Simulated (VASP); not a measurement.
TiSi in VASP: the effect of Hubbard term

Crystal: TiSi.

```xyz
2
Lattice="3.7989 0.0000 0.0000 0.0000 1.8067 2.1395 0.0000 -1.8067 2.1395" Properties=species:S:1:pos:R:3 pbc="T T T"
Ti    0.0000    0.0000    0.1919
Si    1.8995    0.0000    2.3819
```

The cell comes from a database or a generator and needn't be the stable form of this composition.

Alike in all runs:

| Property | Result |
| --- | --- |
| Program | VASP 6.6.1 |
| Task | single point |
| Functional | PBEsol |
| Potentials or basis | VASP PAW PBE potentials, release 64 (Ti_sv, Si) |
| Cutoff | 520 eV |
| k mesh | 7 × 10 × 10 |
| Occupations | fermi-dirac, width 0.05 eV |
| Spin | no spin polarisation |
| Further INCAR settings | ALGO = Fast; EDIFF = 1e-06 |

| Hubbard term | pressure (GPa) | largest force (eV/Å) |
| --- | --- | --- |
| none | -4.4 | 0.04 |
| Ti d U = 2 eV | -1.1 | 0.05 |
| Ti d U = 3 eV | 0.7 | 0.05 |
| Ti d U = 4 eV | 2.5 | 0.06 |
| Ti d U = 5 eV | 4.4 | 0.06 |
| Ti d U = 6 eV | 6.5 | 0.06 |
| Ti d U = 8 eV | ? | ? |

What does the run with Hubbard term Ti d U = 8 eV give?

Pressure 11.0 GPa; largest force 0.08 eV/Å.

Worked out: A parabola through the other rows of the pressure, of slope 2.23 GPa per eV there, extrapolates to 10.8 GPa, against the run's 11.0. A straight line through the other rows of the largest force, of slope 0.00357 eV/Å per eV, extrapolates to 0.07 eV/Å, against the run's 0.08.

Caveats: the PAW data sets were made with another functional, which shifts forces and pressure a little; U without spin polarisation on a metal has little footing (some runs); the U is typed as a test and isn't derived for this compound (some runs).

Wall times with 2 atoms in the input: PBEsol single point, 68 s; PBEsol+U single point (6 runs), 84 s to 1.7 min each. They ran on one MPI rank of Intel Xeon Platinum 8488C (Sapphire Rapids). Launch command: `mpirun -np 1 vasp_std > vasp.out`. Each time covers all that its run computed. The hosts were shared, so the times are rough.
